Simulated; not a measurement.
**Si₃Mo₅: Coordination and 97Mo quadrupole coupling**

Cell: a COD entry, ions relaxed with PBE at fixed cell.

```cif
data_Si3Mo5
_symmetry_space_group_name_H-M 'I4/mcm'
_symmetry_Int_Tables_number 140
_cell_length_a 9.6200
_cell_length_b 9.6200
_cell_length_c 4.9000
_cell_angle_alpha 90.000
_cell_angle_beta 90.000
_cell_angle_gamma 90.000
loop_
_atom_site_label
_atom_site_type_symbol
_atom_site_symmetry_multiplicity
_atom_site_Wyckoff_symbol
_atom_site_fract_x
_atom_site_fract_y
_atom_site_fract_z
Si1 Si 4 a 0.0000 0.0000 0.2500
Si3 Si 8 h 0.6674 0.1674 0.5000
Mo7 Mo 4 b 0.5000 0.0000 0.7500
Mo9 Mo 16 k 0.0767 0.2240 0.0000
```

One atom of each set is listed; the run and its k-mesh use a cell of 16 atoms with edges of 7.23, 7.23, 7.23 Å.

Level of theory: DFT, PBE, plane waves and PAW (field gradients read without the response of the frozen cores, which leaves them typically 4 to 6 % off), scalar-relativistic, 420 eV cutoff, Γ-centred 8×8×8 k-points, Fermi–Dirac smearing 0.05 eV.

Q(97Mo) = 255.0 mb.

**Question.** Rank these Mo sites by |C_Q|, smallest first.
A. Mo9: 6 Si at 2.52–2.80 Å, 9 Mo at 2.71–3.22 Å
B. Mo7: 10 Mo at 2.45–3.02 Å, 4 Si at 2.59 Å

**Answer.** B (7.34 MHz, η = 0.00), A (26.0 MHz, η = 0.85).

An axis of threefold or higher order runs through Mo7, so V_zz lies along it and η is zero.

At this cell the principal stresses reach 5 GPa in size with PBE, which can matter for small gradients. With no gap above 0.1 eV, as in a metal, the gradients can converge slowly in k. Without spin–orbit coupling (the program notes it for Mo) the gradients can shift by some per cent, and by up to a factor of two, as the program warns.

Time and hardware: the run behind this (16 atoms in its input) needed 2.2 min (wall time) on one thread of AMD EPYC 9R14 (Zen 4), with a peak memory of 1.3 GiB. Launch command: `dft run input.yaml --threads 1 --pin off --max-ram 3072MiB --backend cpu --events-out ev --progress --plain --runs-dir out`. The host was shared with other jobs. The program was a development build.
